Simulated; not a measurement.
# Comparing deformations in SiO2

Computed with DFT PBE, scalar-relativistic, plane waves, PAW. Settings: plane waves to 420 eV, k-mesh 6×6×8 (Γ-centred), Gaussian smearing 0.05 eV. No spin polarisation. Energies are free energies at this smearing, counted from the undisturbed cell; pressure is positive in compression.

Reference structure (relaxed at this level; this rutile-type form isn't the usual structure):

```xyz
6
Lattice="4.2361 0.0000 0.0000 0.0000 4.2361 0.0000 0.0000 0.0000 2.6905" Properties=species:S:1:pos:R:3 pbc="T T T"
Si    2.1181    2.1181    1.3452
Si    0.0000    0.0000    0.0000
O     2.9357    2.9357    0.0000
O     0.8176    3.4185    1.3452
O     1.3004    1.3004    0.0000
O     3.4185    0.8176    1.3452
```

The cell is strained by ε times a Voigt pattern (xx, yy, zz, yz, xz, xy; engineering shear) with fractional coordinates fixed. τ = (1/V0) dE/dε comes from the stress tensor. Of each scan, only the three points used here are listed.

| pattern | ε | τ (GPa) |
| --- | --- | --- |
| (0, 0, 0, 0, 1, 0) | -0.0250 | -5.76 |
| (0, 0, 0, 0, 1, 0) | 0.0000 | 0.00 |
| (0, 0, 0, 0, 1, 0) | 0.0125 | 2.88 |
| (0, 1, 0, 0, 0, 0) | -0.0100 | -4.96 |
| (0, 1, 0, 0, 0, 0) | 0.0000 | 0.00 |
| (0, 1, 0, 0, 0, 0) | 0.0100 | 4.73 |

Problem. Which constants do the scans give, and which deformation costs least for the same size of strain tensor?

Solution. The slope dτ/dε at zero (parabola through three points) is pᵀCp: (0, 0, 0, 0, 1, 0) gives C55 = 230 GPa; (0, 1, 0, 0, 0, 0) gives C22 = 485 GPa. The size of the strain tensor, ε:ε, is ε² times 0.5, 1.0. Per unit of it the stiffnesses are 461, 485 GPa, so (0, 0, 0, 0, 1, 0) is the softest of these: at ε:ε = (1 %)² the quadratic term costs 1.16 meV/atom against 1.22 for the stiffest. These are clamped-ion values.

Forces appear on the atoms along this scan, and letting them relax would lower the energy and soften the response.

Cost: 18 of the runs behind this (PBE single point; inputs of 6 atoms) took 10 to 20 s of wall time each (median 13 s), on one thread of AMD EPYC 7571. Launch command: `dft run input.yaml --threads 1 --pin off --max-ram 2560MiB --backend cpu --events-out ev --progress --plain --runs-dir out`. The hosts were shared with other jobs. The program was a development build.
